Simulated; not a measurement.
Level of theory: DFT PBE, scalar-relativistic, plane waves, PAW. Settings: cutoff 420 eV, Γ-centred meshes spaced at most about 0.3 Å⁻¹, and about 0.25 Å⁻¹ or finer for metals (2π included), Gaussian smearing. No spin polarisation.

These are static total energies at zero pressure.

Two forms of YbIr₂ were relaxed alike.

A.

```yaml
crystal:
  lattice:
    - [4.23143, 0.00000, 0.00000]
    - [-2.11571, 3.66452, 0.00000]
    - [0.00000, 0.00000, 4.04161]
  atoms:
    - { symbol: Yb, position: [0.00000, 0.00000, 0.00000] }
    - { symbol: Ir, position: [0.66667, 0.33333, 0.50000] }
    - { symbol: Ir, position: [0.33333, 0.66667, 0.50000] }
```

B.

```yaml
crystal:
  lattice:
    - [4.92802, -2.60152, 0.00000]
    - [4.92802, 2.60152, 0.00000]
    - [0.00000, 0.00000, 4.59968]
  atoms:
    - { symbol: Yb, position: [0.24613, 0.75387, 0.25000] }
    - { symbol: Yb, position: [0.75387, 0.24613, 0.75000] }
    - { symbol: Ir, position: [0.64940, 0.90896, 0.25000] }
    - { symbol: Ir, position: [0.09104, 0.35060, 0.25000] }
    - { symbol: Ir, position: [0.35060, 0.09104, 0.75000] }
    - { symbol: Ir, position: [0.90896, 0.64940, 0.75000] }
```

**Question.** Which would you expect to be lower, and how large is the difference?

**Answer.** They are level within the accuracy (2 meV/atom apart, with B the lower in these runs). A has the AlB2 type, space group P6/mmm (No. 191), 20.9 Å³/atom and no gap on its mesh; B has space group Cmcm (No. 63), 19.7 Å³/atom and no gap. Counting all near atoms (those within 1.25 times the shortest distance at each site; a plus sign parts nearer from farther groups), A has Yb 12, Ir 3 and B has Yb 4+8, Ir 8+2. In A, Yb is surrounded by 12 Ir at 3.17 Å and 8 Yb at 4.04–4.23 Å; Ir has 3 Ir at 2.44 Å and 6 Yb at 3.17 Å. In B, Yb has 4 Ir at 2.83–2.93 Å, 4 Ir at 3.22 Å and 4 Yb at 3.44–3.50 Å; Ir is surrounded by 6 Ir at 2.66–2.68 Å, 2 Yb at 2.83–2.93 Å and 2 Yb at 3.22 Å. Both come from invented guesses. The lowest form computed isn't among them: it has the cubic Laves (C15) type, space group Fd-3m (No. 227), 17.9 Å³/atom, is reached from a cell as deposited in COD and lies 300 meV/atom below the best shown.

The k mesh leaves some 4 meV/atom of noise in the energy of each metallic cell. Spin–orbit coupling, which can matter for Ir, is left out. The 4f shell of Yb is treated without a Hubbard U. Cells relaxed within their symmetry can be saddle points. Some types were kept out of the candidates beforehand, so the set may lack a known form.
